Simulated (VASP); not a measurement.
The system is NiO2.

```
Ni O
1.0
     2.79878    0.00000    0.00000
    -1.39939    2.42382    0.00000
     0.00000    0.00000    4.61827
Ni O
1 2
Direct
  0.00000 0.00000 0.50000
  0.33333 0.66667 0.29396
  0.66667 0.33333 0.70604
```

The cell comes from a database or a generator and needn't be the stable form of this composition.

```yaml
Program: VASP 6.6.1
Task: single point
Functional: PBE
Potentials_or_basis: VASP PAW PBE potentials, release 64 (Ni, O)
Cutoff: 900 eV
k_mesh: 9 × 9 × 5
Occupations: gaussian, width 0.02 eV
Spin: collinear spin, ferromagnetic start
Starting_moments: "[1.0, 0.0, 0.0] μB"
```

On this cell: pressure 3.6 GPa; largest force 0.018 eV/Å; net moment 0.00 μB per cell; band gap on the k mesh 1.09 eV, indirect (least direct gap 1.24 eV).

The same run follows on a disturbed copy (grid = ENCUT=900 k=9x9x5 ISMEAR=0 SIGMA=0.02 PREC=Accurate EDIFF=1e-08 LREAL=False ADDGRID=False LASPH=True; atoms moved at random, drawn with an rms of 0.1 Å):

```
CELL_PARAMETERS angstrom
2.79878 0.00000 0.00000
-1.39939 2.42382 0.00000
0.00000 0.00000 4.61827
ATOMIC_POSITIONS crystal
Ni 0.00150 0.00740 0.49719
O 0.35072 0.65628 0.30133
O 0.67578 0.30737 0.71336
```

Question: What does the disturbed cell give?

Answer: The energy moves by +46.4 meV/atom; pressure 5.5 GPa; largest force 2.597 eV/Å; net moment 0.00 μB per cell; band gap on the k mesh 1.00 eV, indirect (least direct gap 1.15 eV).

Forces on the atoms (eV/Å):
```
Ni   1.700 -1.396  1.380
O   -0.876  0.525 -0.870
O   -0.824  0.871 -0.510
```

Stress tensor (GPa, compression positive):
```
 7.10  0.23 -0.15
 0.23  6.33  1.99
-0.15  1.99  3.09
```

Caveats: an odd mesh through Γ misses points on the zone boundary, where band edges often lie.

Of two timed runs behind this (PBE single point; inputs of 3 atoms), the shorter needed 2.7 min of wall time and the longer 9.3 min, on one MPI rank of Intel Xeon Platinum 8375C (Ice Lake). Launch command: `mpirun -np 1 vasp_std > vasp.out`. The hosts were shared, so the times are rough.
